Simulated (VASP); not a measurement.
# RbCl (RbCl (Fm-3m)) (Fm-3m) in VASP: notebook

The runs below take RbCl (RbCl (Fm-3m)) through single point, relaxation of cell and atoms, with r2SCAN.

Everything below comes from runs of VASP 6.6.1. Logs are shortened: lines on timing, memory, paths and dates and some standing lists are left out, and cuts for length are marked.

**1. Starting point**

It takes space group Fm-3m (No. 225, cubic). The conventional cell has a = 6.613 Å, b = 6.613 Å, c = 6.613 Å, α = 90.00°, β = 90.00°, γ = 90.00°. Rb (site symmetry m-3m) has 6 Cl at 3.31 Å as nearest neighbours. Around Cl (site symmetry m-3m) lie 6 Rb at 3.31 Å.

**2. Single point, r2SCAN**

POSCAR

```
RbCl
1.0
    0.0000000000      3.3064229155      3.3064229155
    3.3064229155      0.0000000000      3.3064229155
    3.3064229155      3.3064229155      0.0000000000
Rb Cl
1 1
Direct
    0.0000000000      0.0000000000      0.0000000000
    0.5000000000      0.5000000000      0.5000000000
```

INCAR.step1

```
PREC = Accurate
ENCUT = 520
ISMEAR = 0
SIGMA = 0.01
LREAL = False
LASPH = True
NELM = 80
NBANDS = 15
GGA = PE
ALGO = Normal
EDIFF = 1E-4
LWAVE = True
LCHARG = False
```

INCAR.step2

```
PREC = Accurate
ENCUT = 520
EDIFF = 1E-6
ISMEAR = 0
SIGMA = 0.01
LREAL = False
LASPH = True
NELM = 80
ALGO = Normal
ISIF = 2
LWAVE = False
LCHARG = False
METAGGA = R2SCAN
LMIXTAU = True
NBANDS = 15
ISTART = 1
```

KPOINTS

```
regular mesh
0
Gamma
  7 7 7
```

Potentials or basis: VASP PAW PBE potentials, release 64 (Rb_sv, Cl).

Started as:

```
$ cat potpaw_PBE.64/Rb_sv/POTCAR potpaw_PBE.64/Cl/POTCAR > POTCAR
$ cp INCAR.step1 INCAR
$ mpirun -np 1 vasp_std > vasp.out
$ cp INCAR.step2 INCAR
$ mpirun -np 1 vasp_std > vasp.out
```

OUTCAR:

```text
PREC = Accurate
   ENCUT = 520
   EDIFF = 1E-6
   ISMEAR = 0
   LREAL = False
   LASPH = True
   NELM = 80
   ISIF = 2
   METAGGA = R2SCAN
   ISTART = 1

 ion  position               nearest neighbor table
   1  0.000  0.000  0.000-   2 3.31   2 3.31   2 3.31   2 3.31   2 3.31   2 3.31
   2  0.500  0.500  0.500-   1 3.31   1 3.31   1 3.31   1 3.31   1 3.31   1 3.31

  LATTYP: Found a face centered cubic cell.
 ALAT       =     6.6128458310

  Lattice vectors:

 A1 = (   0.0000000000,   3.3064229155,   3.3064229155)
 A2 = (   3.3064229155,   0.0000000000,   3.3064229155)
 A3 = (   3.3064229155,   3.3064229155,   0.0000000000)

Analysis of symmetry for initial positions (statically):
=====================================================================
 Subroutine PRICEL returns:
 Original cell was already a primitive cell.

 Routine SETGRP: Setting up the symmetry group for a
 face centered cubic supercell.

 Subroutine GETGRP returns: Found 48 space group operations
 (whereof 48 operations were pure point group operations)
 out of a pool of 48 trial point group operations.

The static configuration has the point symmetry O_h .

Analysis of symmetry for dynamics (positions and initial velocities):
=====================================================================
 Subroutine PRICEL returns:
 Original cell was already a primitive cell.

 Routine SETGRP: Setting up the symmetry group for a
 face centered cubic supercell.

 Subroutine GETGRP returns: Found 48 space group operations
 (whereof 48 operations were pure point group operations)
 out of a pool of 48 trial point group operations.

The dynamic configuration has the point symmetry O_h .

 Subroutine INISYM returns: Found 48 space group operations
 (whereof 48 operations are pure point group operations),
 and found     1 'primitive' translations

----------------------------------------------------------------------------------------

                                     Primitive cell

  volume of cell :      72.2945

  direct lattice vectors                    reciprocal lattice vectors
     0.000000000  3.306422915  3.306422915    -0.151220825  0.151220825  0.151220825
     3.306422915  0.000000000  3.306422915     0.151220825 -0.151220825  0.151220825
     3.306422915  3.306422915  0.000000000     0.151220825  0.151220825 -0.151220825

  length of vectors
     4.675988130  4.675988130  4.675988130     0.261922151  0.261922151  0.261922151

  position of ions in fractional coordinates (direct lattice)
     0.000000000  0.000000000  0.000000000
     0.500000000  0.500000000  0.500000000

  ion indices of the primitive-cell ions
   primitive index   ion index
                 1           1
                 2           2

----------------------------------------------------------------------------------------

 KPOINTS: regular mesh

Automatic generation of k-mesh.
 Grid dimensions read from file:
 generate k-points for:    7    7    7

 Generating k-lattice:

  Cartesian coordinates                     Fractional coordinates (reciprocal lattice)
    -0.021602975  0.021602975  0.021602975     0.142857143  0.000000000  0.000000000
     0.021602975 -0.021602975  0.021602975     0.000000000  0.142857143  0.000000000
     0.021602975  0.021602975 -0.021602975     0.000000000  0.000000000  0.142857143

  Length of vectors
     0.037417450  0.037417450  0.037417450

  Shift w.r.t. Gamma in fractional coordinates (k-lattice)
     0.000000000  0.000000000  0.000000000

 Subroutine IBZKPT returns following result:
 ===========================================

 Found     20 irreducible k-points:

 Following reciprocal coordinates:
            Coordinates               Weight
  0.000000  0.000000  0.000000      1.000000
  0.142857  0.000000  0.000000      8.000000
  0.285714  0.000000  0.000000      8.000000
  0.428571  0.000000  0.000000      8.000000
  0.142857  0.142857  0.000000      6.000000
  0.285714  0.142857  0.000000     24.000000
[... 12 lines left out ...]
 -0.428571  0.428571  0.142857     24.000000
 -0.285714  0.428571  0.142857     24.000000
   k-points           NKPTS =     20   k-points in BZ     NKDIM =     20   number of bands    NBANDS=     15
   number of dos      NEDOS =    301   number of ions     NIONS =      2
   total plane-waves  NPLWV =  46656
   dimension x,y,z NGX =    36 NGY =   36 NGZ =   36
   dimension x,y,z NGXF=    72 NGYF=   72 NGZF=   72
   ions per type =               1   1
   NGX,Y,Z   is equivalent  to a cutoff of  12.80, 12.80, 12.80 a.u.
   NGXF,Y,Z  is equivalent  to a cutoff of  25.60, 25.60, 25.60 a.u.
 SYSTEM =  unknown system
   PREC   = accura    normal or accurate (medium, high low for compatibility)
   ISTART =      1    job   : 0-new  1-cont  2-samecut
   ICHARG =      0    charge: 1-file 2-atom 10-const
   ISPIN  =      1    spin polarized calculation?
   LNONCOLLINEAR =      F non collinear calculations
   LSORBIT =      F    spin-orbit coupling
   LASPH  =      T    aspherical Exc in radial PAW
   ENCUT  =  520.0 eV  38.22 Ry    6.18 a.u.   8.69  8.69  8.69*2*pi/ulx,y,z
   NELM   =     80;   NELMIN=  2; NELMDL=  0     # of ELM steps
   EDIFF  = 0.1E-05   stopping-criterion for ELM
   LREAL  =      F    real-space projection
   EDIFFG = 0.1E-04   stopping-criterion for IOM
   NSW    =      0    number of steps for IOM
   IBRION =     -1    ionic relax: 0-MD 1-quasi-New 2-CG
   NFREE  =      0    steps in history (QN), initial steepest desc. (CG)
   ISIF   =      2    stress and relaxation
   ISYM   =      2    0-nonsym 1-usesym 2-fastsym
   POTIM  = 0.5000    time-step for ionic-motion
   TEBEG  =    0.0;   TEEND  =   0.0 temperature during run
   PSTRESS=    0.0 pullay stress
   NELECT =      16.0000    total number of electrons
   NUPDOWN=      -1.0000    fix difference up-down
   EMIN   =  10.00;   EMAX   =-10.00  energy-range for DOS
   EFERMI =   0.00;   METHOD = LEGACY
   ISMEAR =     0;   SIGMA  =   0.01  broadening in eV -4-tet -1-fermi 0-gaus
   EFERMI_NEDOS =   21; number of points for ismear=-14 and -15
   IALGO  =     38    algorithm
   IMIX   =      4    mixing-type and parameters
     AMIX     =   0.40;   BMIX     =  1.00
     AMIX_MAG =   1.60;   BMIX_MAG =  1.00
  volume/ion in A,a.u.               =      36.15       243.93
  Fermi-wavevector in a.u.,A,eV,Ry     =   0.990254  1.871308 13.341902  0.980602
  Thomas-Fermi vector in A             =   2.121911
   LORBIT       =      0    0 simple, 1 ext, 2 COOP (PROOUT), +10 PAW based schemes
   METAGGA = R2SCAN    functional components
   LHFCALC =     F    Hartree Fock is set to
   AEXX    =    0.0000 exact exchange contribution
   IVDW    =     0    specifies the selected vdW correction
   LEPSILON=     F    determine dielectric tensor
   LRPA    =     F    only Hartree local field effects (RPA)
 non-spin polarized calculation
 Gauss-broadening in eV      SIGMA  =   0.01
  energy-cutoff  :      520.00
  volume of cell :       72.29
 maximum number of plane-waves:      1968
   NGX = 17   NGY = 17   NGZ = 17

 number of electron      16.0000002 magnetization

 Free energy of the ion-electron system (eV)
  ---------------------------------------------------
  ext. energy  EPLUGINS =         0.00000000
  ---------------------------------------------------
  free energy    TOTEN  =       -24.38535555 eV

  energy without entropy =      -24.38535555  energy(sigma->0) =      -24.38535555

 E-fermi :  -2.2988     XC(G=0):  -7.7161

 val. band max:       -2.3497303348   @ k =   0.0000   0.0000   0.0000
 cond. band min:       3.2047840266   @ k =   0.0000   0.0000   0.0000
 fundamental gap:      5.5545143615
 Fermi energy:        -2.2987698261

 k-point     1 :       0.0000    0.0000    0.0000
  band No.  band energies     occupation
      1     -27.0217      2.00000
      2     -14.8838      2.00000
      3     -10.5247      2.00000
      4     -10.5247      2.00000
      5     -10.5247      2.00000
      6      -2.3497      2.00000
      7      -2.3497      2.00000
      8      -2.3497      2.00000
      9       3.2048      0.00000
     10       6.2560      0.00000
     11       6.2560      0.00000
     12       6.2560      0.00000
     13       7.4186      0.00000
     14       7.4186      0.00000
     15      10.0017      0.00000

 k-point     2 :       0.1429    0.0000    0.0000
  band No.  band energies     occupation
      1     -27.0188      2.00000
      2     -14.8942      2.00000
      3     -10.5267      2.00000
      4     -10.5267      2.00000
      5     -10.5200      2.00000
      6      -2.5338      2.00000
      7      -2.4134      2.00000
      8      -2.4134      2.00000
      9       3.6610      0.00000
     10       6.0623      0.00000
     11       6.5166      0.00000
     12       6.5166      0.00000
     13       7.7217      0.00000
     14       7.7217      0.00000
     15      10.8674      0.00000

 k-point     3 :       0.2857    0.0000    0.0000
  band No.  band energies     occupation
      1     -27.0123      2.00000
      2     -14.9176      2.00000
      3     -10.5311      2.00000
      4     -10.5311      2.00000
      5     -10.5098      2.00000
      6      -2.8919      2.00000
      7      -2.5506      2.00000
      8      -2.5506      2.00000
      9       4.7341      0.00000
     10       5.9282      0.00000
     11       7.2588      0.00000
     12       7.2588      0.00000
     13       8.5283      0.00000
     14       8.5283      0.00000
     15      11.7138      0.00000
[... 271 lines left out ...]
 k-point    19 :      -0.4286    0.4286    0.1429
  band No.  band energies     occupation
      1     -27.0028      2.00000
      2     -14.8639      2.00000
      3     -10.7101      2.00000
      4     -10.6425      2.00000
      5     -10.5522      2.00000
      6      -2.7353      2.00000
      7      -2.6108      2.00000
      8      -2.5087      2.00000
      9       4.8999      0.00000
     10       6.4210      0.00000
     11       7.5613      0.00000
     12       8.6865      0.00000
     13       9.0873      0.00000
     14       9.7844      0.00000
     15      10.3475      0.00000

 k-point    20 :      -0.2857    0.4286    0.1429
  band No.  band energies     occupation
      1     -27.0023      2.00000
      2     -14.8729      2.00000
      3     -10.7039      2.00000
      4     -10.6528      2.00000
      5     -10.5207      2.00000
      6      -2.7923      2.00000
      7      -2.6081      2.00000
      8      -2.5876      2.00000
      9       5.5022      0.00000
     10       6.1797      0.00000
     11       7.7673      0.00000
     12       7.9836      0.00000
     13       9.6085      0.00000
     14       9.8736      0.00000
     15      10.8990      0.00000

------------------------ aborting loop because EDIFF is reached ----------------------------------------

  FORCE on cell =-STRESS in cart. coord.  units (eV):
  Direction    XX          YY          ZZ          XY          YZ          ZX
  --------------------------------------------------------------------------------------
  -------------------------------------------------------------------------------------
  Total        0.0078664      0.0078664      0.0078664      0.0000000      0.0000000     -0.0000000
  in kB        0.1743331      0.1743331      0.1743331      0.0000000      0.0000000     -0.0000000
  external PRESSURE =       0.1743331 kB  Pullay stress =       0.0000000 kB

 VOLUME and BASIS-vectors are now :
 -----------------------------------------------------------------------------
  energy-cutoff  :      520.00
  volume of cell :       72.29
      direct lattice vectors                 reciprocal lattice vectors
     0.000000000  3.306422915  3.306422915    -0.151220825  0.151220825  0.151220825
     3.306422915  0.000000000  3.306422915     0.151220825 -0.151220825  0.151220825
     3.306422915  3.306422915  0.000000000     0.151220825  0.151220825 -0.151220825

 POSITION                                       TOTAL-FORCE (eV/Angst)
 -----------------------------------------------------------------------------------
      0.00000      0.00000      0.00000        -0.000000      0.000000      0.000000
      3.30642      3.30642      3.30642         0.000000     -0.000000     -0.000000
 -----------------------------------------------------------------------------------
    total drift:                                0.000000      0.000000      0.000000

  FREE ENERGIE OF THE ION-ELECTRON SYSTEM (eV)
  ---------------------------------------------------
  free  energy   TOTEN  =       -24.3853555462 eV

  energy  without entropy=      -24.3853555462  energy(sigma->0) =      -24.38535555
```

Run time: 42 s. Hardware: 1 thread of Intel Xeon 6975P-C (Granite Rapids), shared host; peak memory 0.21 GiB.

What came out:

- Free energy: -24.3854 eV
- Pressure: 0.0 GPa
- Band gap on the k mesh: 5.55 eV, direct

Levels at points of the mesh, in eV from the valence-band top:
```
           k point  band 6  band 7  band 8  band 9  band 10  band 11
(0.00, 0.00, 0.00)    0.00    0.00    0.00    5.55     8.61     8.61
```

Caveat: the PAW data sets were made with another functional, which shifts forces and pressure a little; an odd mesh through Γ misses points on the zone boundary, where band edges often lie.

**3. Relaxation of cell and atoms, r2SCAN**

This run uses another cell than the first one, of 35.09 Å³/atom, 0.971 times its volume.

POSCAR

```
RbCl
1.0
    0.0000000000      3.2740000000      3.2740000000
    3.2740000000      0.0000000000      3.2740000000
    3.2740000000      3.2740000000      0.0000000000
Rb Cl
1 1
Direct
    0.0000000000      0.0000000000      0.0000000000
    0.5000000000      0.5000000000      0.5000000000
```

INCAR.step1

```
SYSTEM = RbCl
ALGO = Normal ; EDIFF = 1E-4
ENCUT = 600 ; GGA = PE
ISMEAR = 0 ; LASPH = .TRUE.
LCHARG = .FALSE. ; LREAL = .FALSE.
LWAVE = .TRUE. ; NELM = 100
PREC = Accurate ; SIGMA = 0.01
```

INCAR.step2

```
SYSTEM = RbCl
ALGO = Normal ; EDIFF = 1E-6
EDIFFG = -0.005 ; ENCUT = 600
IBRION = 2 ; ISIF = 3
ISMEAR = 0 ; ISTART = 1
LASPH = .TRUE. ; LCHARG = .FALSE.
LMIXTAU = .TRUE. ; LREAL = .FALSE.
LWAVE = .FALSE. ; METAGGA = R2SCAN
NELM = 100 ; NSW = 80
PREC = Accurate ; SIGMA = 0.01
```

KPOINTS

```
k-points
0
G
  7 7 7
  0 0 0
```

Potentials or basis: VASP PAW PBE potentials, release 64 (Rb_sv, Cl).

Started as:

```
$ cat potpaw_PBE.64/Rb_sv/POTCAR potpaw_PBE.64/Cl/POTCAR > POTCAR
$ cp INCAR.step1 INCAR
$ mpirun -np 1 vasp_std > vasp.out
$ cp INCAR.step2 INCAR
$ mpirun -np 1 vasp_std > vasp.out
```

Wall time 2 min (1 thread of Intel Xeon 6975P-C (Granite Rapids), shared host); peak memory 0.26 GiB.

It converged, with:

```yaml
Free_energy: -24.3859 eV
Relaxed_volume: 36.17 Å³/atom
Relaxed_cell: a = 4.677 Å, b = 4.677 Å, c = 4.677 Å, α = 60.00°, β = 60.00°, γ = 60.00°
Space_group_after_relaxing_to_0.05_Å: Fm-3m (No. 225)
Energy_gained_by_relaxing: 1.9 meV/atom
Ionic_steps: 3
Pressure_after_relaxing: 0.0 GPa
Band_gap_on_the_k_mesh: 5.55 eV, direct
```

The path:
| step | energy change (eV) | largest force (eV/Å) | pressure (GPa) | volume (Å³) |
| --- | --- | --- | --- | --- |
| 1 | 0.0000 | 0.0000 | 0.57 | 70.19 |
| 2 | -0.0032 | 0.0000 | 0.23 | 71.47 |
| 3 | -0.0039 | 0.0000 | 0.02 | 72.35 |

Final structure:
```
Rb Cl
1.0
     0.00000    3.30724    3.30724
     3.30724    0.00000    3.30724
     3.30724    3.30724    0.00000
Rb Cl
1 1
Direct
  0.00000 0.00000 0.00000
  0.50000 0.50000 0.50000
```

Levels at points of the mesh, in eV from the valence-band top:
| k point | band 4 | band 5 | band 6 | band 7 | band 8 | band 9 | band 10 | band 11 | band 12 |
| --- | --- | --- | --- | --- | --- | --- | --- | --- | --- |
| (0.00, 0.00, 0.00) | -8.18 | -8.18 | 0.00 | 0.00 | 0.00 | 5.55 | 8.61 | 8.61 | 8.61 |

Caveat: the PAW data sets were made with another functional, which shifts forces and pressure a little; an odd mesh through Γ misses points on the zone boundary, where band edges often lie. Zero-point motion and thermal expansion aren't in these numbers.
